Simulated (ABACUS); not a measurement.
## Cu3N: equation of state with RPBE

Cu3N:

```
Cu N
1.0
     3.80700    0.00000    0.00000
     0.00000    3.80700    0.00000
     0.00000    0.00000    3.80700
Cu N
3 1
Cartesian
  0.0000 0.0000 1.9035
  0.0000 1.9035 0.0000
  1.9035 0.0000 0.0000
  0.0000 0.0000 0.0000
```

```yaml
Program: ABACUS 3.10.1
Task: equation of state
Functional: RPBE
Potentials_or_basis: SG15 ONCV 1.2 PBE
Cutoff: 1252 eV
Density_cutoff: 5007 eV
Basis: plane waves
k_mesh: 5 × 5 × 5
Occupations: fermi-dirac, width 0.05 eV
Spin: no spin polarisation
Radial_cutoff_of_the_potentials_pseudo_rcut: 7 bohr
SCF_threshold_on_the_density: 1e-08
Max_SCF_steps: 100
Eigensolver: dav
Mixing: broyden
Mixing_share: 0.7
Symmetry_key: 1
```

```yaml
Equilibrium_volume: "14.59 Å³/atom (rough: see the caveat)"
Bulk_modulus: 101 GPa (rough)
```

Energy against volume, from the lowest point:
```
volume (Å³/atom)  energy (meV/atom)
          12.966              71.73
          13.518              28.84
          14.070               6.27
          14.622               0.00
```

All runs of the series together: 4.2 min on 4 threads of AMD EPYC 7571, with other jobs on the host.

Caveat: the minimum lies near or beyond the end of the volumes run; the potentials were made for another functional, which shifts forces and pressure; the run has no spin polarisation.
